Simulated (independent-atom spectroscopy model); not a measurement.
## Photoelectron survey of LiTiTe₂

Material: LiTiTe₂, density 5.396 g/cm³ (from a DFT-relaxed cell). Simulated survey. Each area is atoms × Dirac-Hartree-Slater cross section × dipole angular factor (unpolarised light) × TPP-2M mean free path, with flat transmission and tabulated elemental binding energies, so there are no chemical shifts. The TPP-2M gap parameter is set to 0, which shortens the paths if the solid is an insulator. Listed are full shells bound by more than 14 eV, with kinetic energy above 150 eV and area above 1 % of the strongest (a doublet is listed only if both partners pass the cuts on binding and kinetic energy, and then whole if its stronger partner passes 1 %); Auger lines and the 2s levels of N, O and F are left out, and shallow levels are bands in real solids.

Conditions: photon energy 1486.7 eV, 60° between source and analyser.

```csv
binding energy (eV),assignment,relative intensity
32.6,Ti 3p,3.3
40.4,Te 4d5/2,17.2
41.9,Te 4d3/2,12.0
58.7,Ti 3s,2.0
103.3,Te 4p,24.6
169.4,Te 4s,7.0
453.8,Ti 2p3/2,16.0
460.2,Ti 2p1/2,8.2
560.9,Ti 2s,9.8
573.0,Te 3d5/2,100.0
583.4,Te 3d3/2,68.6
820.8,Te 3p3/2,47.0
870.8,Te 3p1/2,21.3
1006.0,Te 3s,13.1
```

Task: How do the shares of the listed intensity compare with the atomic fractions?

Result: Te: 88.8 % of the intensity, 50.0 % of the atoms; Ti: 11.2 % of the intensity, 25.0 % of the atoms. Subshell cross sections and mean free paths differ from peak to peak. No peak is listed for Li (not excited, outside the range or under the cut).
